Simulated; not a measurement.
Input and command of a calculation (plane waves; scalar-relativistic PAW potentials unless the input names others):

```yaml
crystal:
  lattice:
    - [3.8417168269, 0.0, 0.0]
    - [-1.9208584135, 3.3270243663, 0.0]
    - [0.0, 0.0, 26.0576844717]
  atoms:
    - { symbol: Si, position: [0.3333333333, 0.6666666667, 0.3261993601] }
    - { symbol: Si, position: [0.0, 0.0, 0.3562936366] }
    - { symbol: Si, position: [0.0, 0.0, 0.4465764664] }
    - { symbol: Si, position: [0.6665746201, 0.33328731, 0.4758323253] }
    - { symbol: Si, position: [0.6662202784, 0.3331101392, 0.5667979143] }
    - { symbol: Si, position: [0.332881606, 0.666440803, 0.5970183413] }
    - { symbol: Ge, position: [0.3351962963, 0.6675981481, 0.6905341398], spin: 2.0 }
basis:
  ecutwfc: "50 eV"
kpoints:
  mp_grid: { grid: [9, 9, 1] }
hamiltonian:
  xc: pbesol
scf:
  occupations: { method: gaussian, width: 0.05 }
  max_iter: 50
output:
  forces: true
  eigenvalues: true
magnetization:
  spin_polarized: true
efield:
  axis: 3
  dipole_correction: true
  ramp_width: 0.04
```

```bash
dft run input.yaml --threads 1 --pin off --max-ram 2560MiB --backend cpu --events-out ev --progress --plain --runs-dir out
```

Abridged log:
```
Pseudopotentials: kind: paw
Pseudopotential: Si, paw, valence charge 4, recommended cutoff 420 eV (normal)
Pseudopotential: Ge, paw, valence charge 14, recommended cutoff 420 eV (normal)
Functional definition: PBEsol
Crystal: 7 atoms, lattice volume = 333.056 Å³
Basis set: ecut = 50 eV, 259 PW (Γ), exchange–correlation on 18×18×128 points (8 copies of the dense FFT grid, shifted against one another)
Bands: 27, of which v1, the nominal top of the filled ones, is band 19 counted from 1 (18 counted from 0)
Symmetry: 2 space group operations
k-points: 25 of 81 (time reversal used)
Initial density: superposition of atomic densities (neutral atoms: chi_scale 0, normalization atom)
Starting moments: Σ|m| = 2 μB on 1 of 7 sites
Initial wavefunctions: pseudopotential atomic-orbital guess
Functional: x = pbesol(κ = 0.804, μ = 0.12345679), c = pbesol(β = 0.046)
SCF iter   1: F=—  HF=-7674.608945 eV  |F-HF|=—  |Δ(HF+E_count)|=         —  Δρ=3.71e-1 (↑3.71e-1 ↓2.79e-1) dr2=2.20e3  dr2_m=6.59e0  M=0.197 μB ∫|m|=0.363 μB  β_m=0.30  ethr=3.10e-3  p=0.056 e·Å  D=3.02e-2 V/Å  ΔV_dip=-0.79 eV  dr2_dipole=5.74e2  V_vac-E_F(+/−)=2.16/2.88 eV  ⟨swp⟩=9.1  Hψ=8790  notcnv=0
efield: sawtooth ramp at fractional position 0.9884 (placed from the atoms, in the widest stretch of the axis that holds none; the zero of the levels goes with the place), width 0.0400; the density the first Hamiltonian is built on has a dipole p = 0.056 e·Å; the dipole correction subtracts the counter field D = 3.02e-2 V/Å, which shifts the + side's vacuum level by -0.79 eV against the − side's; the planar-averaged density in the ramp window peaks in size at 6.2e-3 e/Å³
spin=Collinear: Resta preconditioning applied to the charge; magnetization (m = ρ↑ − ρ↓) channel mixes plain (no charge-response kernel on spin).
SCF iter   2: F=—  HF=-7898.001385 eV  |F-HF|=—  |Δ(HF+E_count)|=    2.23e2  Δρ=2.69e-1 (↑2.69e-1 ↓2.13e-1) dr2=1.22e4  dr2_m=3.21e0  M=1.793 μB ∫|m|=1.798 μB  β_m=0.30  ethr=3.10e-3  p=4.252 e·Å  D=2.31e0 V/Å  ΔV_dip=-60.20 eV  dr2_dipole=1.28e4  V_vac-E_F(+/−)=-11.35/48.81 eV  ⟨swp⟩=32.7  Hψ=38317  notcnv=0  defer=212  κ⁻¹=1.0e0(r=1)
spin=Collinear: LDOS preconditioning applied to the charge; magnetization (m = ρ↑ − ρ↓) channel mixes plain (no charge-response kernel on spin).
SCF iter   3: F=—  HF=-7260.642338 eV  |F-HF|=—  |Δ(HF+E_count)|=    6.37e2  Δρ=2.30e-1 (↑2.30e-1 ↓1.90e-1) dr2=4.22e3  dr2_m=1.56e0  M=0.492 μB ∫|m|=0.511 μB  β_m=0.30  ethr=3.10e-3  p=1.402 e·Å  D=7.62e-1 V/Å  ΔV_dip=-19.85 eV  dr2_dipole=4.11e3  V_vac-E_F(+/−)=-5.37/14.41 eV  ⟨swp⟩=17.7  Hψ=17802  notcnv=0  defer=112  κ⁻¹=2.4e-2(r=2)
SCF iter   4: F=—  HF=-7150.948770 eV  |F-HF|=—  |Δ(HF+E_count)|=    1.10e2  Δρ=2.07e-1 (↑2.07e-1 ↓1.76e-1) dr2=4.71e2  dr2_m=7.75e-1  M=0.281 μB ∫|m|=0.325 μB  β_m=0.30  ethr=3.10e-3  p=0.384 e·Å  D=2.09e-1 V/Å  ΔV_dip=-5.44 eV  dr2_dipole=3.35e1  V_vac-E_F(+/−)=-0.45/4.97 eV  ⟨swp⟩=13.6  Hψ=13320  notcnv=0  defer=100  κ⁻¹=1.2e-3(r=3)
SCF iter   5: F=—  HF=-6901.968872 eV  |F-HF|=—  |Δ(HF+E_count)|=    2.49e2  Δρ=3.03e-2 (↑3.03e-2 ↓2.53e-2) dr2=1.76e2  dr2_m=7.45e-2  M=0.163 μB ∫|m|=0.194 μB  β_m=0.30  ethr=3.10e-3  p=0.658 e·Å  D=3.58e-1 V/Å  ΔV_dip=-9.32 eV  dr2_dipole=1.75e2  V_vac-E_F(+/−)=-1.06/8.21 eV  ⟨swp⟩=7.5  Hψ=7988  notcnv=0  defer=97  κ⁻¹=1.3e-4(r=4)
SCF iter   6: F=—  HF=-6896.296184 eV  |F-HF|=—  |Δ(HF+E_count)|=    5.67e0  Δρ=1.73e-2 (↑1.73e-2 ↓1.59e-2) dr2=7.22e1  dr2_m=2.37e-2  M=0.123 μB ∫|m|=0.167 μB  β_m=0.30  ethr=3.10e-3  p=0.620 e·Å  D=3.37e-1 V/Å  ΔV_dip=-8.78 eV  dr2_dipole=7.22e1  V_vac-E_F(+/−)=-0.83/7.85 eV  ⟨swp⟩=4.5  Hψ=3508  notcnv=0  defer=89  κ⁻¹=2.0e-5(r=5)
SCF iter   7: F=—  HF=-6894.198803 eV  |F-HF|=—  |Δ(HF+E_count)|=    2.10e0  Δρ=9.63e-3 (↑9.63e-3 ↓9.17e-3) dr2=4.35e0  dr2_m=8.82e-3  M=0.109 μB ∫|m|=0.179 μB  β_m=0.30  ethr=3.10e-3  p=0.532 e·Å  D=2.89e-1 V/Å  ΔV_dip=-7.54 eV  dr2_dipole=2.10e-1  V_vac-E_F(+/−)=-0.35/7.01 eV  ⟨swp⟩=6.5  Hψ=3760  notcnv=0  defer=96  κ⁻¹=8.7e-6(r=6)
SCF iter   8: F=—  HF=-6894.092683 eV  |F-HF|=—  |Δ(HF+E_count)|=   1.06e-1  Δρ=9.37e-3 (↑9.34e-3 ↓9.37e-3) dr2=1.05e1  dr2_m=3.65e-3  M=0.203 μB ∫|m|=0.235 μB  β_m=0.30  ethr=3.10e-3  p=0.460 e·Å  D=2.50e-1 V/Å  ΔV_dip=-6.52 eV  dr2_dipole=1.56e0  V_vac-E_F(+/−)=0.34/6.70 eV  ⟨swp⟩=4.4  Hψ=2168  notcnv=0  defer=88  κ⁻¹=1.2e-6(r=7)
   ...
SCF iter  24: F=—  HF=-6892.755583 eV  |F-HF|=—  |Δ(HF+E_count)|=   6.88e-5  Δρ=8.12e-5 (↑8.12e-5 ↓5.46e-5) dr2=3.60e-4  dr2_m=1.21e-5  M=-0.680 μB ∫|m|=0.818 μB  β_m=0.71  ethr=1.68e-6  p=-0.525 e·Å  D=-2.85e-1 V/Å  ΔV_dip=7.44 eV  dr2_dipole=2.27e-4  V_vac-E_F(+/−)=14.49/7.12 eV  ⟨swp⟩=1.7  Hψ=1452  notcnv=0  defer=78
SCF iter  25: F=—  HF=-6892.754501 eV  |F-HF|=—  |Δ(HF+E_count)|=   1.08e-3  Δρ=3.20e-4 (↑3.03e-4 ↓3.20e-4) dr2=3.99e-4  dr2_m=2.90e-4  M=-0.685 μB ∫|m|=0.845 μB  β_m=0.51  ethr=9.48e-7  p=-0.527 e·Å  D=-2.86e-1 V/Å  ΔV_dip=7.46 eV  dr2_dipole=2.13e-4  V_vac-E_F(+/−)=14.50/7.11 eV  ⟨swp⟩=3.0  Hψ=2416  notcnv=0  defer=78
SCF iter  26: F=—  HF=-6892.755622 eV  |F-HF|=—  |Δ(HF+E_count)|=   1.12e-3  Δρ=3.05e-5 (↑3.05e-5 ↓2.16e-5) dr2=2.02e-5  dr2_m=1.43e-6  M=-0.682 μB ∫|m|=0.822 μB  β_m=0.62  ethr=9.48e-7  p=-0.526 e·Å  D=-2.86e-1 V/Å  ΔV_dip=7.44 eV  dr2_dipole=9.97e-6  V_vac-E_F(+/−)=14.49/7.12 eV  ⟨swp⟩=2.9  Hψ=2302  notcnv=0  defer=78
SCF iter  27: F=—  HF=-6892.755524 eV  |F-HF|=—  |Δ(HF+E_count)|=   9.82e-5  Δρ=9.12e-5 (↑9.12e-5 ↓8.78e-5) dr2=5.58e-6  dr2_m=2.40e-5  M=-0.681 μB ∫|m|=0.817 μB  β_m=0.62  ethr=5.33e-8  p=-0.526 e·Å  D=-2.86e-1 V/Å  ΔV_dip=7.44 eV  dr2_dipole=6.67e-7  V_vac-E_F(+/−)=14.49/7.12 eV  ⟨swp⟩=3.2  Hψ=2589  notcnv=0  defer=78
SCF iter  28: F=—  HF=-6892.755624 eV  |F-HF|=—  |Δ(HF+E_count)|=   1.00e-4  Δρ=4.49e-6 (↑4.49e-6 ↓4.39e-6) dr2=2.34e-6  dr2_m=1.87e-8  M=-0.682 μB ∫|m|=0.824 μB  β_m=0.80  ethr=1.47e-8  p=-0.526 e·Å  D=-2.86e-1 V/Å  ΔV_dip=7.45 eV  dr2_dipole=6.54e-7  V_vac-E_F(+/−)=14.49/7.12 eV  ⟨swp⟩=3.7  Hψ=2616  notcnv=0  defer=78
SCF iter  29: F=—  HF=-6892.755624 eV  |F-HF|=—  |Δ(HF+E_count)|=   1.06e-7  Δρ=1.59e-6 (↑1.59e-6 ↓1.39e-6) dr2=4.75e-8  dr2_m=3.63e-9  M=-0.682 μB ∫|m|=0.824 μB  β_m=0.77  ethr=2.63e-10  p=-0.526 e·Å  D=-2.86e-1 V/Å  ΔV_dip=7.44 eV  dr2_dipole=1.28e-10  V_vac-E_F(+/−)=14.49/7.12 eV  ⟨swp⟩=20.1  Hψ=11965  notcnv=0
SCF iter  30: F=—  HF=-6892.755624 eV  |F-HF|=—  |Δ(HF+E_count)|=   2.48e-9  Δρ=3.85e-7 (↑2.92e-7 ↓3.85e-7) dr2=1.75e-9  dr2_m=2.47e-10  M=-0.682 μB ∫|m|=0.824 μB  β_m=0.79  ethr=1.25e-10  p=-0.526 e·Å  D=-2.86e-1 V/Å  ΔV_dip=7.44 eV  dr2_dipole=6.55e-10  V_vac-E_F(+/−)=14.49/7.12 eV  ⟨swp⟩=3.1  Hψ=3235  notcnv=0
SCF iter  31: F=-6892.755624 eV  HF=-6892.755624 eV  |F-HF|=1.33e-10  |Δ(HF+E_count)|=  2.65e-10  Δρ=1.24e-7 (↑9.17e-8 ↓1.24e-7) dr2=1.86e-10  dr2_m=2.63e-11  M=-0.682 μB ∫|m|=0.824 μB  ethr=4.59e-12  p=-0.526 e·Å  D=-2.86e-1 V/Å  ΔV_dip=7.44 eV  dr2_dipole=7.68e-11  V_vac-E_F(+/−)=14.49/7.12 eV  ⟨swp⟩=2.8  Hψ=2617  notcnv=0
SCF 1 converged in 31 iterations: F = -6892.755624 eV  dr2 = 1.86e-10
SCF converged after 31 iterations
Magnetization: -0.6821 μB (18.6589 up, 19.3411 down)
Absolute magnetization: 0.8239 μB (∫|ρ↑−ρ↓|, with the PAW one-centre terms)
Spin contamination: 0.0777 ħ² per cell (⟨S²⟩ above its minimum at these occupations)
Per-site moments (μB) at R_I (Å): [(-0.16817189, 0.97043161), (-0.01876572, 0.97043161), (-0.02959295, 0.96734546), (-0.01271187, 0.96734546), (-0.00161391, 0.97087753), (-0.00210949, 0.97087753), (0.01202191, 1.00518715)]
Free energy (F): -6892.755624 eV
Harris-Foulkes:  -6892.755624 eV  (|F-HF|=1.33e-10)
Internal energy: -6892.752309 eV  (E = F + TS)
E sigma→0 (E₀):  -6892.753967 eV
Entropy (-TS):   -0.003315 eV (-0.474 meV/atom)
Fermi energy:    -1.745816 eV
Dipole field:    D = -0.285594 V/Å  (p = -0.525660 e·Å, saw-weighted, corrected)
Work function:   Φ+ = 14.4859 eV (in doubt: plateau slope 2.6e-1 eV/Å)   Φ− = 7.1155 eV (in doubt: plateau slope 1.7e-1 eV/Å)
Levels:          The Fermi level and band energies are counted from a zero that moves with the ramp; work functions are not
Vacuum region:   at the solve's end the planar-averaged density reaches 8.64e-4 e/Å³ inside the ramp window [0.9500, 0.0667] (bound 1e-5 e/Å³)
--- Forces (eV/Å), atoms counted from 1 ---
  atom   1  Si    -0.00098911    -0.00057106     0.46245874
  atom   2  Si     0.00016009     0.00009243    -1.03758920
  atom   3  Si    -0.00455091    -0.00262747     0.27118978
  atom   4  Si     0.00319190     0.00184284     0.36159480
  atom   5  Si     0.00248614     0.00143537    -0.00835417
  atom   6  Si     0.03025451     0.01746745     6.79568081
  atom   7  Ge    -0.03189911    -0.01841696    -6.75818816
```

Question: What should be changed?

Answer: The fault is a cutoff far too low (basis.ecutwfc: 420 → "50 eV", the first being the value of the sound run). Setting it back cures it. The log, from which this was withheld above, says: «Warning: basis.ecutwfc = 50 eV is below the records' recommended 420 eV, and the density's cutoff is lower with it unless basis.ecutrho_ratio is high enough to keep the records' density cutoff: compare with a run at a higher cutoff» «WARN: efield: at this solve's end the planar-averaged density reaches 8.64e-4 e/Å³ inside the ramp window [0.9500, 0.0667] (bound 1e-5 e/Å³); the window's nearer edge stands 6.76 Å from this solve's nearest atom along the axis. Its work functions, free energy, forces, stress, dipole, levels and responses can be off …» The run converged all the same, with an energy at zero smearing 155.2 eV/atom above the reference's, largest force 6.796 eV/Å, no gap on the mesh, so convergence alone doesn't show that an input is right. A reference run on usual settings, whose relaxation ended at this geometry, converged, and the end of its own relaxation has largest force 0.712 eV/Å (on an atom or along a direction that it held fixed), no gap on the mesh.

It took 15 s on 1 thread of Arm Neoverse V2, with other jobs on the host, peak memory 0.25 GiB.